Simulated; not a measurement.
## Sensitivity of the gradients in ScSb₃Pb₄O₁₃ to the input

Cell: a Materials Project structure (computed, not necessarily an observed phase), taken as it stands.

```
Sc Sb Pb O
1.0
     3.78966    2.18796    6.18703
    -3.78966    2.18796    6.18703
     0.00000   -4.37592    6.18703
Sc Sb Pb O
1 3 4 13
Direct
  0.49951 0.49951 0.49951
  0.00074 0.49950 0.49950
  0.49950 0.49950 0.00074
  0.49950 0.00074 0.49950
  0.99933 0.99933 0.99933
  0.50236 0.99949 0.99949
  0.99949 0.99949 0.50236
  0.99949 0.50236 0.99949
  0.83584 0.42558 0.42558
  0.42443 0.82181 0.82181
  0.42558 0.42558 0.83584
  0.82181 0.82181 0.42443
  0.82181 0.42443 0.82181
  0.42558 0.83584 0.42558
  0.16760 0.57199 0.57199
  0.57395 0.18022 0.18022
  0.57199 0.57199 0.16760
  0.18022 0.18022 0.57395
  0.18022 0.57395 0.18022
  0.57199 0.16760 0.57199
  0.12403 0.12403 0.12403
```

Atoms are numbered from 1 in the order listed; like atoms form one site, named after its first atom.

Reference run. Computed with an electronic-structure code: DFT, PBE, plane waves and PAW, scalar-relativistic, 420 eV cutoff, Γ-centred 4×4×4 k-points, Fermi–Dirac smearing 0.02 eV.

Question: The input is changed as follows: `hamiltonian.hubbard`: not typed → {sites: [{species: Sc, l: d, u_eff: 5.0}], double_counting: amf}. What happens to V_zz (10²¹ V/m²) and η?

Answer: 

```tsv
site	atom	V_zz reference	η reference	V_zz changed	η changed
Sc	1	0.33	0.00	0.32	0.00
Sb	2	-13.35	0.01	-13.35	0.01
Pb5	5	-20.6	0.00	-20.6	0.00
Pb6	6	-14.34	0.28	-14.27	0.30
O9	9	9.29	0.08	9.31	0.11
O10	10	9.25	0.77	9.25	0.77
O15	15	9.23	0.00	9.26	0.03
O16	16	9.66	0.62	9.67	0.61
O21	21	0.23	0.00	0.23	0.00
```

The largest change of V_zz is on Pb6, from -14.34 to -14.27. The whole tensor moves most on O15, by 0.26 along its most changed direction. SCF iterations: 9 and 12.

On the reference run: Spin–orbit coupling is left out, which by the program's warning shifts gradients at and beside heavy atoms such as Pb by some per cent, and by up to a factor of two. With these PAW files V_zz is typically within 2 to 3 % of all-electron values, but misses above 10 % occur on Sb.

Time and hardware: of two timed runs behind this (inputs of 21 atoms), the shorter took 89 s of wall time and the longer 1.9 min, on one thread of Arm Neoverse V1. Launch command: `dft run input.yaml --threads 1 --pin off --max-ram 2560MiB --backend cpu --events-out ev --progress --plain --runs-dir out`. The hosts were shared with other jobs. The program was a development build.
